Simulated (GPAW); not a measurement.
FePbO3:

```
CELL_PARAMETERS angstrom
3.94754 0.00000 0.00000
0.00000 3.94754 0.00000
0.00000 0.00000 3.94754
ATOMIC_POSITIONS crystal
Pb 0.00000 0.00000 0.00000
Fe 0.50000 0.50000 0.50000
O 0.00000 0.50000 0.50000
O 0.50000 0.00000 0.50000
O 0.50000 0.50000 0.00000
```

Measurements of this composition are mostly on another form, of space group No. 63.

Base run:

- Program: GPAW 26.7.0
- Functional: PBEsol
- Potentials or basis: PAW data sets generated in the run's folder for this functional
- Cutoff: 800 eV
- Basis: pw
- k mesh: 6 × 6 × 6
- Occupations: fermi-dirac, width 0.05 eV
- Spin: collinear spin, ferromagnetic start
- Starting moments: [0.0, 3.0, 0.0, 0.0, 0.0] μB
- Hubbard terms: Fe d U = 2 eV

Its results: pressure -9.3 GPa; net moment 4.07 μB per cell; site moments Pb +0.02; Fe +3.53; O +0.09 μB.

Task: The run is repeated on the same cell with these changes: hubbard terms from Fe d U = 2 eV to none. What comes out?

Result: Pressure -11.8 GPa; net moment 3.84 μB per cell; site moments Pb +0.03; Fe +3.07; O +0.14 μB.

Caveats: a cell with one magnetic atom can't hold antiferromagnetic order, which such compounds often take.

Wall time of the runs with 5 atoms in the input: PBEsol+U band structure, 7.8 min; PBEsol band structure, 7.9 min. They ran on one thread of Arm Neoverse V1. This isn't a like-for-like benchmark. The hosts were shared with other jobs, which can slow a run.
